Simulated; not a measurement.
**Zr₂O: a vibration from a frozen displacement**

Method: DFT PBEsol, scalar-relativistic, plane waves, PAW. The runs took a 420 eV cutoff, a Γ-centred 10×10×10 mesh and Gaussian smearing (0.15 eV). No spin polarisation. Energies are free energies at this smearing, counted from the undisturbed cell; pressure is positive in compression.

Reference structure (relaxed at this level; it needn't be the usual structure):

```
Zr O
1.0
     4.80029    0.00000    0.00000
     0.00000    4.80029    0.00000
     0.00000    0.00000    4.80029
Zr O
4 2
Direct
  0.25000 0.25000 0.75000
  0.75000 0.25000 0.25000
  0.25000 0.75000 0.25000
  0.75000 0.75000 0.75000
  0.00000 0.00000 0.00000
  0.50000 0.50000 0.50000
```

Every Zr atom is moved by x along the Cartesian unit vector (-0.577, -0.577, 0.577); the cell and all other atoms stay fixed. The cell's volume is 110.61 Å³; the moved atoms weigh 364.896 u together and the others 31.998 u. Some rows repeat others by symmetry and weren't run.

```
  x (Å)  ΔE (meV/cell) total force on the moved atoms along the move (eV/Å) pressure (GPa)
-0.2000         332.26                                                3.7142          1.6411
-0.1750         247.37                                                3.0882          1.2391
-0.1500         177.29                                                2.5279          0.8995
-0.1250         120.52                                                2.0227          0.6187
-0.1000          75.78                                                1.5637          0.3936
-0.0750          42.03                                                1.1412          0.2214
-0.0500          18.50                                                0.7456          0.0999
-0.0250           4.60                                                0.3684          0.0278
 0.0000           0.00                                                0.0000          0.0039
 0.0250           4.60                                               -0.3684          0.0278
 0.0500          18.50                                               -0.7456          0.0999
 0.0750          42.03                                               -1.1412          0.2214
 0.1000          75.78                                               -1.5637          0.3936
 0.1250         120.52                                               -2.0227          0.6187
 0.1500         177.29                                               -2.5279          0.8995
 0.1750         247.37                                               -3.0882          1.2391
 0.2000         332.26                                               -3.7142          1.6411
```

Q: What frequency belongs to this motion?

A: The force constant is k = −dF/dx = 14.736 eV/Å², from the parabola through x = -0.0250, 0 and 0.0250. In every cell the moved atoms swing against the rest, so the mass is μ = m₁m₂/(m₁ + m₂) = 29.418 u, and ν̃ = 521.5 cm⁻¹ × √(|k|/μ) = 369 cm⁻¹. The pattern needn't be a normal mode: ν̃² is then a weighted mean of the squared nonzero frequencies at the zone centre of this cell, so it lies between the lowest and the highest of them.

Q: How far does the harmonic law reach?

A: At x = -0.200 Å, kx²/2 = 294.73 meV against the computed 332.26 meV (+12.7 %): the well stiffens in this direction at large amplitude.

Q: The pressure changes with x². What does that say about the frequency under compression?

A: With E = k(V)x²/2, k ∝ V^(−2γ) and x scaling with the cell as V^(1/3), P − P0 = −∂E/∂V = (2γ − 2/3) ΔE/V. At x = 0.0500 Å, V(P − P0) = 110.61 × 0.09605 / 160.2 eV = 66.31 meV and ΔE = 18.50 meV, so γ = 1/3 + V(P − P0)/(2ΔE) = 2.13. This is the Grüneisen parameter of the motion under uniform scaling of the cell: shrinking the cell evenly by 1 % in volume raises the frequency by about 2.13 %.

No gap shows at this level, though a semilocal functional can close a small gap that the real compound has; without a gap these slopes depend on the k mesh and the smearing.

Cost: 9 runs of about 5.3 core-minutes in all, on Intel Xeon Processor @ 2.70GHz (shared hosts).

The restoring force of 14.736 eV/Å² belongs to a rigid shift of the Zr sublattice against oxygen, in which the light O atoms do most of the moving. Along this direction, one Zr–O bond in each O–Zr–O link parallel to the shift shortens while its partner lengthens. Inversion symmetry cancels the odd terms in the energy, but the steep short-range repulsion survives in the even ones, which probably explains the stiffening at large amplitude. The same bond anharmonicity makes the displaced cell push outward, hence the positive Grüneisen parameter; purely transverse Zr motion would tend to pull the cell inward instead.

Cubic symmetry makes the harmonic force constant the same for every direction of this shift, though the stiffening may differ. Metallic character is plausible, since oxygen leaves Zr with d electrons, and free carriers would screen the long-range field of this polar motion. The well shows stability only against this sublattice shift, and the sign of the thermal expansion remains open, because open frameworks of linear links can have soft transverse modes that favour contraction.
